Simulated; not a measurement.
Theory: DFT PBE, scalar-relativistic, plane waves, PAW. All cells share a 420 eV cutoff and Γ-centred k meshes spaced at most 0.3 Å⁻¹ (0.19 for metals, 2π included).

These are static lattice energies at zero pressure. Only the structures computed here compete, so a lower one can exist. For metals, differences of a few meV/atom aren't resolved. No run is spin-polarised.

8 distinct structures were compared, and 2 of them are shown here.

(1) Order these relaxed structures of SiC by energy, lowest first, with the energy over the lowest of them.
A.

```xyz
2
Lattice="0.0000 2.0286 2.0286 2.0286 0.0000 2.0286 2.0286 2.0286 0.0000" Properties=species:S:1:pos:R:3 pbc="T T T"
Si    0.0000    0.0000    0.0000
C     2.0286    2.0286    2.0286
```

B.

```xyz
2
Lattice="0.0000 2.1899 2.1899 2.1899 0.0000 2.1899 2.1899 2.1899 0.0000" Properties=species:S:1:pos:R:3 pbc="T T T"
Si    0.0000    0.0000    0.0000
C     1.0949    1.0949    1.0949
```

## Answers

(1) B (0 meV/atom), A (738 meV/atom).

Timing: 117 of the runs behind this (PBE cell relaxation; inputs of 2 to 12 atoms) took 2.5 s to 2.3 min of wall time each (median 41 s), on 1 to 8 threads of various AMD EPYC, Arm Neoverse and Intel Xeon processors (where recorded). Some hosts were shared with other jobs. The program was a development build.
